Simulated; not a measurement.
# SnO: a faulty run and its cure

Someone meant to compute SnO with PBE, plane waves and PAW and wrote this input.

```yaml
crystal:
  lattice:
    - [2.736912, -2.737796, 0.0]
    - [2.736912, 2.737796, 0.0]
    - [0.0, 0.0, 10.22196]
  atoms:
    - { symbol: Sn, position: [0.736547, 0.263453, 0.863858] }
    - { symbol: Sn, position: [0.263453, 0.736547, 0.136142] }
    - { symbol: Sn, position: [0.763453, 0.236547, 0.363858] }
    - { symbol: Sn, position: [0.236547, 0.763453, 0.636142] }
    - { symbol: O, position: [0.261944, 0.238056, 0.25] }
    - { symbol: O, position: [0.738056, 0.761944, 0.75] }
    - { symbol: O, position: [0.238056, 0.261944, 0.75] }
    - { symbol: O, position: [0.761944, 0.738056, 0.25] }
total_charge: 1
basis:
  ecutwfc: 420
kpoints:
  mp_grid: { grid: [10, 10, 4] }
hamiltonian:
  xc: pbe
scf:
  occupations: { method: fixed }
output:
  forces: true
  stress: true
  eigenvalues: true
```

Command:

```bash
dft run input.yaml --threads 2 --pin off --max-ram 5120MiB --backend cpu --events-out ev --progress --plain --runs-dir out
```

From the log:

```text
Error: inconsistent input (scf.occupations.method, magnetization): a σ = 0 step fill (method: fixed, or a smearing width below the step floor) cannot realise an odd electron count (79) without a locked total moment — the per-k integer fill puts the same N_el/2 bands in each spin channel …
```

**Question.** Which fault does the input hold?
A. Lattice vectors in bohr read as angstrom
B. A cutoff meant in rydberg typed as eV
C. Too few SCF iterations allowed
D. A charge on a gapped cell under fixed occupations
E. One k-point for a metal

**Answer.** D. An odd number of electrons can't fill whole bands in two equal spin channels. The cure is a smearing, or a spin lock.

Mended input, as a difference:

```diff
 scf:
-  occupations: { method: fixed }
+  occupations: { method: gaussian, width: 0.05 }
```

Result of the mended run: a largest force of 0.536 eV/Å, a pressure of -2.00 GPa.

The mended run took 58 s on 2 threads of Intel(R) Xeon(R) Processor @ 2.50GHz (Skylake/Cascade Lake), on a shared host, peak memory 0.75 GiB.